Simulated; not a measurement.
Crystal: BiSe.

```xyz
2
Lattice="0.0000 2.9950 2.9950 2.9950 0.0000 2.9950 2.9950 2.9950 0.0000" Properties=species:S:1:pos:R:3 pbc="T T T"
Bi    0.0000    0.0000    0.0000
Se    2.9950    2.9950    2.9950
```

Measurements of this composition are mostly on another form, of space group No. 164.

```yaml
Program: an electronic-structure code
Task: relaxation of cell and atoms
Functional: BLYP
Dispersion: D4
Potentials_or_basis: built-in PAW
Cutoff: "420 eV (not typed: the program's choice for these potentials)"
k_mesh: 8 × 8 × 8
Occupations: fermi-dirac, width 0.05 eV
Spin: no spin polarisation
```

At the start: volume 26.87 Å³/atom.

How do energy, volume and symmetry change on relaxing?

It ends after 5 steps and the volume is 28.90 Å³/atom (+7.6 %); space group Fm-3m (No. 225, to 0.05 Å).

Step by step:
```tsv
step	energy change (eV)	largest force (eV/Å)	volume (Å³)
1	0.0000	0.0000	53.73
2	-0.0218	0.0000	61.51
3	-0.0586	0.0000	58.30
4	-0.0593	0.0000	57.81
5	-0.0600	0.0000	57.81
```

Final structure:
```cif
data_structure
_symmetry_space_group_name_H-M 'P 1'
_symmetry_Int_Tables_number 1
_cell_length_a 4.3401
_cell_length_b 4.3401
_cell_length_c 4.3401
_cell_angle_alpha 60.000
_cell_angle_beta 60.000
_cell_angle_gamma 60.000
_cell_volume 57.81
loop_
_atom_site_label
_atom_site_type_symbol
_atom_site_fract_x
_atom_site_fract_y
_atom_site_fract_z
_atom_site_occupancy
Bi1 Bi 0.00000 0.00000 0.00000 1
Se1 Se 0.50000 0.50000 0.50000 1
```

Caveat: the plane-wave basis is chosen anew once the cell has moved, so the energies of steps on either side of that aren't comparable; pairwise dispersion overbinds metals, which lowers pressure and volume; the PAW data sets come from PBE, with cores solved anew for the run's functional, which leaves a small shift of forces and pressure.

The BLYP+D4 cell relaxation behind this (2 atoms in its input) took 6.1 s on 2 threads of Arm Neoverse V2, with a peak memory of 0.35 GiB. The command was `dft run input.yaml --threads 2 --pin off --max-ram 5632MiB --backend cpu --events-out ev --progress --plain --runs-dir out`. The host was shared, so the time is rough. The program was a development build.
